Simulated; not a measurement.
LuH2:

```
CELL_PARAMETERS angstrom
0.00000 2.51650 2.51650
2.51650 0.00000 2.51650
2.51650 2.51650 0.00000
ATOMIC_POSITIONS crystal
Lu 0.00000 0.00000 0.00000
H 0.75000 0.75000 0.75000
H 0.25000 0.25000 0.25000
```

```yaml
Program: an electronic-structure code
Task: relaxation of cell and atoms
Functional: RPBE
Dispersion: D3(BJ)
Potentials_or_basis: built-in PAW
Cutoff: "420 eV (not typed: the program's choice for these potentials)"
k_mesh: 9 × 9 × 9
Occupations: fermi-dirac, width 0.05 eV
Spin: no spin polarisation
```

At the start: volume 10.62 Å³/atom.

Problem. How do energy, volume and symmetry change on relaxing?

Solution. It ends after 8 steps and the volume is 8.70 Å³/atom (-18.1 %); space group Fm-3m (No. 225, to 0.05 Å).

The path:
```
step  energy change (eV)  largest force (eV/Å)  volume (Å³)
   1              0.0000                0.0000        31.87
   2             -0.3727                0.0000        27.44
   3             -0.3979                0.0000        25.67
   4             -0.4007                0.0000        26.15
   5             -0.4008                0.0000        26.12
   6             -0.3953                0.0000        26.12
   7             -0.3954                0.0000        26.11
   8             -0.3953                0.0000        26.11
```

Final structure:
```
Lu H
1.0
     0.00000    2.35453    2.35453
     2.35453    0.00000    2.35453
     2.35453    2.35453    0.00000
Lu H
1 2
Cartesian
  0.0000 0.0000 0.0000
  3.5318 3.5318 3.5318
  1.1773 1.1773 1.1773
```

Caveat: the volume moved by over 15 %; the plane-wave basis is chosen anew once the cell has moved, so the energies of steps on either side of that aren't comparable; the volume moved by -18 % from the deposited cell, more than functionals usually miss; the PAW data sets come from PBE, with cores solved anew for the run's functional, which leaves a small shift of forces and pressure.

Time and hardware: the RPBE+D3(BJ) cell relaxation behind this (3 atoms in its input) took 3 s (wall time) on 2 threads of Intel Xeon 6975P-C (Granite Rapids), with a peak memory of 0.35 GiB. The command was `dft run input.yaml --threads 2 --pin off --max-ram 5632MiB --backend cpu --events-out ev --progress --plain --runs-dir out`. The host was shared, and the program was a development build.
